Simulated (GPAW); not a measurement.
Wanted: an ASE script for a GPAW 26.7.0 run.

* Task: relaxation of cell and atoms
* Functional: PBEsol
* Potentials or basis: PAW data sets generated in the run's folder for this functional
* Cutoff: 600 eV
* Basis: pw
* k mesh: 10 × 10 × 6
* Occupations: fermi-dirac, width 0.05 eV
* Spin: no spin polarisation
* Maxiter: 150
* Optimizer: BFGS
* Fmax: 0.02 eV/Å
* Max steps: 60
* Convergence: density=1e-05 forces=0.0001

Crystal: Cu.

```
CELL_PARAMETERS angstrom
2.53410 0.00000 0.00000
-1.26705 2.19459 0.00000
0.00000 0.00000 4.11257
ATOMIC_POSITIONS crystal
Cu 0.66667 0.33333 0.75000
Cu 0.33333 0.66667 0.25000
```

This isn't the form of Cu at room conditions, which is fcc.

The input as run:

run.py

```python
from ase import Atoms
from ase.filters import FrechetCellFilter
from ase.io import write
from ase.optimize import BFGS
from gpaw import GPAW, PW, setup_paths

setup_paths.insert(0, '.')

atoms = Atoms(['Cu', 'Cu'],
              cell=[[2.5340966698, 0.0, 0.0],
                    [-1.2670483349, 2.1945920917, 0.0],
                    [0.0, 0.0, 4.112571]],
              scaled_positions=[[0.6666666667, 0.3333333333, 0.75],
                                [0.3333333333, 0.6666666667, 0.25]],
              pbc=True)

calc = GPAW(mode=PW(600),
            xc='PBEsol',
            kpts={'size': (10, 10, 6), 'gamma': True},
            occupations={'name': 'fermi-dirac', 'width': 0.05},
            nbands=23,
            convergence={'density': 1e-05, 'forces': 0.0001},
            maxiter=150,
            txt='gpaw.txt')
atoms.calc = calc
opt = BFGS(FrechetCellFilter(atoms), trajectory='relax.traj', logfile='-')
done = opt.run(fmax=0.02, steps=60)
calc.write('gs.gpw')
write('result.traj', atoms)
print('Converged:', done)
print('Cell:', atoms.cell.cellpar().round(4))
print('Volume:', round(atoms.get_volume(), 4))
print(atoms.get_scaled_positions().round(5))
```

Potentials or basis: PAW data sets generated in the run's folder for this functional, pw.

Run with:

```sh
$ gpaw-setup -f PBEsol Cu
$ OMP_NUM_THREADS=1 python run.py
```

Results of the run:

- Relaxed volume: 11.48 Å³/atom
- Relaxed cell: a = 2.538 Å, b = 2.538 Å, c = 4.117 Å, α = 90.00°, β = 90.00°, γ = 120.00°
- Space group after relaxing (to 0.05 Å): P6_3/mmc (No. 194)
- Energy gained by relaxing: 0.2 meV/atom
- Ionic steps: 3
- Pressure after relaxing: 0.0 GPa
- Band gap on the k mesh: none (metal or under the smearing width)

Caveat: with this Cu data set, volumes or pressures lay over 1.5 % or 2 GPa off other programs in two to four cells of ten; the real-space grid changes only in steps as the cell moves.

Wall time 48 s on 1 thread of Arm Neoverse V2 (shared host), peak memory 0.21 GiB.
